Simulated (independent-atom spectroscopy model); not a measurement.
Calculated thin-foil intensities (RBEB ionisation, xraylib yields and rates) for an ideal detector. Only a fixed set of main lines is modelled (Kα, Kβ; from Sc Lℓ, Lη, Lα, Lβ1-4,6,15, Lγ1-3; from Gd Mα and Mβ, which are rough), and Siegbahn partners within 80 eV are merged at their weighted mean. Lines under 0.5 % are left out. Conditions: 200 keV beam, spectrum up to 20 keV.

Q: Which composition gives this spectrum?

| energy (keV) | relative intensity |
| --- | --- |
| 1.037 | 1.8 |
| 1.068 | 0.70 |
| 1.188 | 37.4 |
| 1.219 | 15.8 |
| 1.291 | 2.1 |
| 2.010 | 100.0 |
| 2.136 | 4.4 |
| 9.876 | 31.4 |
| 10.980 | 4.5 |

In this model the signal per atom, relative to the largest, is 1.00 for the peak at 1.188, 0.891 for the peak at 2.010.

A. Ge₃P
B. Ge₂P
C. GeP₃
D. Ge₂P₃

A: C. Assignments: 1.037 Ge Lℓ, 1.068 Ge Lη, 1.188 Ge Lα1,2, 1.219 Ge Lβ1, 1.291 Ge Lβ3,4, 2.010 P Kα1,2, 2.136 P Kβ1,3, 9.876 Ge Kα1,2, 10.980 Ge Kβ1,3. Intensity over signal per atom gives Ge 37.4/1.00 ≈ 37, P 100.0/0.891 ≈ 110, in the ratio 1 : 3.
